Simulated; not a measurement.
# CdS with Cl replacing S: do the settings matter for the field gradients?

This input was run with an electronic-structure code:

```yaml
crystal:
  lattice:
    - [8.3, 0.0, 0.0]
    - [-6.225, 10.7820162771, 0.0]
    - [0.0, 0.0, 13.474]
  atoms:
    - { symbol: Cd, position: [0.1666666666, 0.2222222222, 0.0] }
    - { symbol: Cd, position: [0.1666666666, 0.2222222222, 0.5] }
    - { symbol: Cd, position: [0.1666666666, 0.5555555556, 0.0] }
    - { symbol: Cd, position: [0.1666666666, 0.5555555556, 0.5] }
    - { symbol: Cd, position: [0.1666666666, 0.8888888889, 0.0] }
    - { symbol: Cd, position: [0.1666666666, 0.8888888889, 0.5] }
    - { symbol: Cd, position: [0.6666666666, 0.2222222222, 0.0] }
    - { symbol: Cd, position: [0.6666666666, 0.2222222222, 0.5] }
    - { symbol: Cd, position: [0.6666666666, 0.5555555556, 0.0] }
    - { symbol: Cd, position: [0.6666666666, 0.5555555556, 0.5] }
    - { symbol: Cd, position: [0.6666666666, 0.8888888889, 0.0] }
    - { symbol: Cd, position: [0.6666666666, 0.8888888889, 0.5] }
    - { symbol: Cd, position: [0.3333333334, 0.1111111111, 0.25] }
    - { symbol: Cd, position: [0.3333333334, 0.1111111111, 0.75] }
    - { symbol: Cd, position: [0.3333333334, 0.4444444444, 0.25] }
    - { symbol: Cd, position: [0.3333333334, 0.4444444444, 0.75] }
    - { symbol: Cd, position: [0.3333333334, 0.7777777778, 0.25] }
    - { symbol: Cd, position: [0.3333333334, 0.7777777778, 0.75] }
    - { symbol: Cd, position: [0.8333333334, 0.1111111111, 0.25] }
    - { symbol: Cd, position: [0.8333333334, 0.1111111111, 0.75] }
    - { symbol: Cd, position: [0.8333333334, 0.4444444444, 0.25] }
    - { symbol: Cd, position: [0.8333333334, 0.4444444444, 0.75] }
    - { symbol: Cd, position: [0.8333333334, 0.7777777778, 0.25] }
    - { symbol: Cd, position: [0.8333333334, 0.7777777778, 0.75] }
    - { symbol: Cl, position: [0.1666666666, 0.2222222222, 0.1875] }
    - { symbol: S, position: [0.1666666666, 0.2222222222, 0.6875] }
    - { symbol: S, position: [0.1666666666, 0.5555555556, 0.1875] }
    - { symbol: S, position: [0.1666666666, 0.5555555556, 0.6875] }
    - { symbol: S, position: [0.1666666666, 0.8888888889, 0.1875] }
    - { symbol: S, position: [0.1666666666, 0.8888888889, 0.6875] }
    - { symbol: S, position: [0.6666666666, 0.2222222222, 0.1875] }
    - { symbol: S, position: [0.6666666666, 0.2222222222, 0.6875] }
    - { symbol: S, position: [0.6666666666, 0.5555555556, 0.1875] }
    - { symbol: S, position: [0.6666666666, 0.5555555556, 0.6875] }
    - { symbol: S, position: [0.6666666666, 0.8888888889, 0.1875] }
    - { symbol: S, position: [0.6666666666, 0.8888888889, 0.6875] }
    - { symbol: S, position: [0.3333333334, 0.1111111111, 0.4375] }
    - { symbol: S, position: [0.3333333334, 0.1111111111, 0.9375] }
    - { symbol: S, position: [0.3333333334, 0.4444444444, 0.4375] }
    - { symbol: S, position: [0.3333333334, 0.4444444444, 0.9375] }
    - { symbol: S, position: [0.3333333334, 0.7777777778, 0.4375] }
    - { symbol: S, position: [0.3333333334, 0.7777777778, 0.9375] }
    - { symbol: S, position: [0.8333333334, 0.1111111111, 0.4375] }
    - { symbol: S, position: [0.8333333334, 0.1111111111, 0.9375] }
    - { symbol: S, position: [0.8333333334, 0.4444444444, 0.4375] }
    - { symbol: S, position: [0.8333333334, 0.4444444444, 0.9375] }
    - { symbol: S, position: [0.8333333334, 0.7777777778, 0.4375] }
    - { symbol: S, position: [0.8333333334, 0.7777777778, 0.9375] }
total_charge: 2
kpoints:
  mp_grid: { grid: [4, 2, 2], shift: [0.5, 0.5, 0.5] }
scf:
  occupations: { method: fermi_dirac, width: 0.01 }
hamiltonian:
  xc: pbe
  pseudopotentials: { kind: paw }
output:
  forces: true
  stress: true
  populations: true
  efg:
    quadrupole_moments_barn: { Cl: -0.08112, S: -0.0694 }
    contact_densities: true
```

It converged. Of its output the block on the nuclei alone is shown, without the SCF iterations, energies, forces and stress (one atom of each set, the first 14 sets):

```
--- PAW observables at the nuclei: V_zz in 10²¹ V/m², potentials from the cell's mean, atoms counted from 1 ---
  atom   1  Cd V_zz =    +8.967517   η = 0.0109   by run symmetry: allowed
            electrostatic potential = -7703.555335 V   contact ρ = 1035900.279985 e/Å³
  atom   2  Cd V_zz =    -0.688002   η = 0.1296   by run symmetry: allowed
            electrostatic potential = -7704.015318 V   contact ρ = 1035900.287293 e/Å³
  atom   3  Cd V_zz =    -0.399653   η = 0.8992   by run symmetry: allowed
            electrostatic potential = -7704.049207 V   contact ρ = 1035900.262028 e/Å³
  atom   4  Cd V_zz =    -0.764369   η = 0.8944   by run symmetry: allowed
            electrostatic potential = -7704.066882 V   contact ρ = 1035900.068973 e/Å³
  atom   5  Cd V_zz =    -0.369942   η = 0.9455   by run symmetry: allowed
            electrostatic potential = -7704.049550 V   contact ρ = 1035900.307209 e/Å³
  atom   6  Cd V_zz =    -0.731152   η = 0.9248   by run symmetry: allowed
            electrostatic potential = -7704.065513 V   contact ρ = 1035900.125516 e/Å³
  atom   7  Cd V_zz =    -0.365115   η = 0.4720   by run symmetry: allowed
            electrostatic potential = -7703.998645 V   contact ρ = 1035900.301287 e/Å³
  atom   8  Cd V_zz =    -0.861831   η = 0.5115   by run symmetry: allowed
            electrostatic potential = -7704.032754 V   contact ρ = 1035900.002791 e/Å³
  atom   9  Cd V_zz =    +0.523461   η = 0.7335   by run symmetry: allowed
            electrostatic potential = -7704.053426 V   contact ρ = 1035900.269707 e/Å³
  atom  10  Cd V_zz =    +0.806791   η = 0.9242   by run symmetry: allowed
            electrostatic potential = -7704.067008 V   contact ρ = 1035900.081136 e/Å³
  atom  11  Cd V_zz =    -0.405892   η = 0.8390   by run symmetry: allowed
            electrostatic potential = -7704.053754 V   contact ρ = 1035900.340809 e/Å³
  atom  12  Cd V_zz =    -0.723534   η = 0.8905   by run symmetry: allowed
            electrostatic potential = -7704.065517 V   contact ρ = 1035900.166182 e/Å³
  atom  13  Cd V_zz =    +9.294163   η = 0.1509   by run symmetry: allowed
            electrostatic potential = -7703.509287 V   contact ρ = 1035899.804736 e/Å³
  atom  14  Cd V_zz =    -0.181838   η = 0.3457   by run symmetry: allowed
            electrostatic potential = -7704.038358 V   contact ρ = 1035900.194266 e/Å³
```

Question: Can these gradients be trusted, and how do they compare with a run on standard settings?

Answer: Only as results of these settings. Against the standard input the change is `total_charge`: 1 → 2; `kpoints.mp_grid.grid`: [3, 2, 2] → [4, 2, 2]; `kpoints.mp_grid.shift`: not typed → [0.5, 0.5, 0.5]. A site carries the number of its first atom; V_zz in 10²¹ V/m².

| site | atom | V_zz standard | η standard | V_zz here | η here |
| --- | --- | --- | --- | --- | --- |
| Cd1 | 1 | 9.61 | 0.01 | 8.97 | 0.01 |
| Cd14 | 14 | 0.78 | 0.25 | -0.18 | 0.35 |
| Cd15 | 15 | 9.93 | 0.10 | 9.51 | 0.07 |
| Cd16 | 16 | 0.73 | 0.26 | -0.24 | 0.34 |
| Cd19 | 19 | 9.64 | 0.18 | 9.34 | 0.15 |
| Cd20 | 20 | 0.77 | 0.26 | 0.34 | 0.48 |
| Cl | 25 | 0.32 | 0.21 | 0.22 | 0.75 |
| S26 | 26 | 0.58 | 0.18 | 0.76 | 0.51 |
| S28 | 28 | 0.45 | 0.44 | 0.88 | 0.59 |
| S30 | 30 | 0.48 | 0.65 | 0.94 | 0.60 |
| S31 | 31 | 2.74 | 0.17 | 2.46 | 0.15 |
| S32 | 32 | 0.64 | 0.39 | 0.74 | 0.49 |
| S34 | 34 | 0.45 | 0.44 | 0.90 | 0.56 |
| S36 | 36 | 0.48 | 0.65 | 0.88 | 0.77 |
| S38 | 38 | 1.80 | 0.18 | 1.47 | 0.47 |
| S39 | 39 | 2.09 | 0.20 | 1.32 | 0.40 |
| S41 | 41 | 0.43 | 0.46 | 0.44 | 0.12 |
| S45 | 45 | 0.44 | 0.20 | 0.45 | 0.34 |

The largest change of V_zz along a kept axis is on S39, from 2.09 to 1.32. The whole tensor moves most on S36, by 1.25 along its most changed direction. In per cent, |V_zz| changes by -7 to -3 on Cd, -37 to -10 on S (all sites that start above 2). Where |V_zz| stays above 0.1 and the axes keep their order, η moves most on Cl, from 0.21 to 0.75. On S39, S40, Cd7, Cd9 (not all in the table) V_xx and V_yy change places (or their axes turn by over 50°), so the two values of η hide a larger change. On Cd14, Cd20, Cd16, S32, S26, S36, S30, S28 and 14 more sites (not all in the table) the largest principal value lies along another axis in the second run, so the two V_zz can't be compared directly. The table leaves out 30 of the 48 sites, with |V_zz| up to 9.61; their tensors move by 0.74 at most along any direction. The statements above cover all sites. The changed cell holds a charge of +2 on a uniform background, so it isn't the same centre. It has an odd number of electrons and no spin polarisation, so the extra carrier is shared by both spins and spread out, where a real one carries spin and can localise. The gap no longer holds the Fermi energy in the changed run, so its gradients also hang on the k-mesh and the smearing. SCF iterations: 8 and 16.

On the reference run: The defect repeats with the cell of 48 atoms, so it feels its images: sites between two images don't show the values beside a lone defect, and zeros or small values of η there can come from the images' arrangement. Cd and S carry a gradient in the pure host already, so the values there aren't the defect's effect alone. The shape of the repeated cell lowers the symmetry of the defect's site from 3m to 1, so η and the spread among like neighbours partly reflect the cell. A uniform background compensates the cell's charge. Without spin–orbit coupling (the program notes it for Cd) the gradients can shift by some per cent, and by up to a factor of two as the program warns. The neighbours have not yet relaxed around the defect (largest force 1.4 eV/Å), and relaxing can change the values around it severalfold.

Cost: of two timed runs behind this (inputs of 48 atoms), the shorter took 2.6 min of wall time and the longer 4.8 min, on 4 threads of Arm Neoverse V2. Launch command: `dft run input.yaml --threads 4 --pin off --max-ram 10240MiB --backend cpu --events-out ev --progress --plain --runs-dir out`. The machines were shared, and the program was a development build.
